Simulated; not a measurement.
NbTe2:

```
Te Nb
1.0
     3.72046    0.00000    0.00000
    -1.86023    3.22202    0.00000
     0.00000    0.00000    7.14827
Te Nb
2 1
Direct
  0.33333 0.66667 0.25437
  0.66667 0.33333 0.74563
  0.00000 0.00000 0.00000
```

Measurements of this composition are mostly on another form, of space group No. 12.

Program: an electronic-structure code. Alike in all runs: task band structure; level PBEsol+U; potentials or basis built-in PAW; no spin polarisation; cell as given; k mesh 8 × 8 × 4; cutoff (eV) 420; smearing fermi-dirac 0.05 eV.

Task: Order these runs on this cell by their pressure, lowest first.
A. U Nb d U = 8 eV
B. U Nb d U = 4 eV
C. U Nb d U = 6 eV

Result: B (-2.5 GPa), C (-0.9 GPa), A (2.0 GPa).

Caveats: this functional lacks dispersion, which binds the layers, so the pressure and a relaxed spacing across them are unreliable; U without spin polarisation on a metal has little footing; the PAW data sets come from PBE, with cores solved anew for the run's functional, which leaves a small shift of forces and pressure; the U is typed as a test and isn't derived for this compound.

Run times: 3 timed runs behind this (PBEsol+U band structure; inputs of 3 atoms) needed 16 to 19 s of wall time each, on 2 threads of Intel Xeon at 2.5 GHz (Skylake/Cascade Lake). The hosts were shared with other jobs. The program was a development build.
